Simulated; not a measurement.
Space group P4/nmm:1 (No. 129). a = 4.218 Å, b = 4.218 Å, c = 8.914 Å, α = 90.00°, β = 90.00°, γ = 90.00°
| atom | site | symmetry | x | y | z |
| --- | --- | --- | --- | --- | --- |
| Pb | 2c | 4mm | 0.5000 | 0.0000 | 0.1648 |
| I | 2c | 4mm | 0.5000 | 0.0000 | 0.6603 |
| F | 2a | -4m2 | 0.0000 | 0.0000 | 0.0000 |

Equation of state of this PbIF structure (not necessarily the ground state), with shape and atoms relaxed at each volume where symmetry leaves them free. These are results of DFT PBE+D3(BJ), scalar-relativistic, plane waves, PAW, not measurements.

Cutoff 420 eV; k points 6×6×4 on the computed 6-atom cell (Γ-centred); Gaussian smearing, width 0.02 eV; no spin polarisation.

```tsv
V (Å³/atom)	E − E(largest V) (meV/atom)	P (GPa)	gap on mesh (eV)
23.265	22.38	4.20	1.59
24.058	5.94	2.68	1.59
24.851	-4.08	1.64	1.65
25.644	-9.53	0.81	1.76
26.437	-11.32	-0.02	1.83
27.230	-10.07	-0.53	1.96
28.023	-6.55	-0.94	2.05
29.081	0.00	-1.14	2.22
```

Problem. Fit a third-order Birch–Murnaghan equation to E(V).

Solution. V0 = 26.47 Å³/atom, B0 = 19 GPa, B0' = 8.3.

Spin-orbit coupling is left out, which matters for the bands of heavy elements. An atom lies near a switch of its D3 coefficient C6 between reference coordination numbers, so the dispersion energy changes steeply there and can make or shift the minimum.

Wall-clock times with 6 atoms in the input, where recorded: PBE+D3(BJ) fixed-volume relaxation (7 runs), 58 to 91 s each; PBE+D3(BJ) cell relaxation, 76 s. They ran on one thread of Arm Neoverse V2. Launch command: `dft run input.yaml --threads 1 --pin off --max-ram 2560MiB --backend cpu --events-out ev --progress --plain --runs-dir out`. Each time covers all that its run computed. The hosts were shared, and the program was a development build.
